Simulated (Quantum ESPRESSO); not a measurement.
The system is BaO.

```
Ba O
1.0
     0.00000    2.75000    2.75000
     2.75000    0.00000    2.75000
     2.75000    2.75000    0.00000
Ba O
1 1
Direct
  0.00000 0.00000 0.00000
  0.50000 0.50000 0.50000
```

Base run:

| Quantity | Value |
| --- | --- |
| Program | Quantum ESPRESSO 7.5 |
| Functional | LDA |
| Potentials or basis | PseudoDojo 0.4.1 SR LDA standard |
| Cutoff | 1143 eV |
| Density cutoff | 4572 eV |
| k mesh | 8 × 8 × 8 |
| Occupations | fermi-dirac, width 0.05 eV |
| Spin | no spin polarisation |

Its results: band gap on the k mesh 1.80 eV, direct; pressure -2.1 GPa; electronic dielectric tensor (diagonal) 4.31.

Problem. The run is repeated on the same cell with these changes: k mesh from 8 × 8 × 8 to 2 × 2 × 2. What comes out?

Solution. Band gap on the k mesh 1.66 eV, direct; pressure -2.2 GPa; electronic dielectric tensor (diagonal) 8.09.

Caveats: some runs use coarse meshes; this release of the barium file is off; on a mesh that holds Γ this program's dielectric tensor can be off by some percent beyond the error of the mesh; spin-orbit coupling is left out, which moves the levels of the heavy elements.

A k mesh can miss the band edges.

Of two timed runs behind this (inputs of 2 atoms), the shorter needed 41 s of wall time and the longer 5.7 min, on one thread of Intel Xeon Platinum 8375C (Ice Lake). The hosts were shared, so the times are rough.
